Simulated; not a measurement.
# CrBr2: the effect of functional

Crystal: CrBr2.

```
CELL_PARAMETERS angstrom
3.76947 -1.84318 0.00000
3.76947 1.84318 0.00000
-0.73166 0.00000 6.50877
ATOMIC_POSITIONS crystal
Br 0.35423 0.35423 0.76677
Br 0.64577 0.64577 0.23323
Cr 0.00000 0.00000 0.00000
```

The cell is a database's computed one.

The cell isn't the ideal one: volume scaled by 1.02.

Alike in all runs:

* Program: an electronic-structure code
* Task: single point
* Potentials or basis: built-in PAW
* k mesh: 8 × 8 × 4
* Occupations: fermi-dirac, width 0.05 eV
* Spin: collinear spin, ferromagnetic start
* Starting moments: [0.0, 0.0, 3.0] μB

Q: One run gave: gap on the mesh 0.26 eV; pressure -4.7 GPa; largest force 0.70 eV/Å. Which functional did it use?
A. PBEsol
B. LDA
C. r2SCAN

A: B.

```csv
functional,cutoff,gap on the mesh (eV),pressure (GPa),largest force (eV/Å)
LDA,420 eV (not typed: the program's choice for these potentials),0.26,-4.7,0.70
PBEsol,420 eV (not typed: the program's choice for these potentials),0.40,-3.0,0.52
r2SCAN,500 eV (not typed: the program's choice for these potentials),1.07,-1.4,0.23
```

Caveats: the PAW data sets come from PBE, with cores solved anew for the run's functional, which leaves a small shift of forces and pressure; this functional lacks dispersion, which binds the layers, so the pressure and a relaxed spacing across them are unreliable (some runs); the magnetic or orbital state may not be the lowest (some runs).

A k mesh can miss the band edges.

Runs at the PBE level aren't shown here.

Wall times with 3 atoms in the input: LDA single point, 8 s; PBEsol single point, 13 s; r2SCAN single point, 47 s. They ran on 2 threads of AMD EPYC 7R43 (Zen 3). Launch command: `dft run input.yaml --threads 2 --pin off --max-ram 5632MiB --backend cpu --events-out ev --progress --plain --runs-dir out`. This isn't a like-for-like benchmark. The hosts were shared with other jobs. The program was a development build.
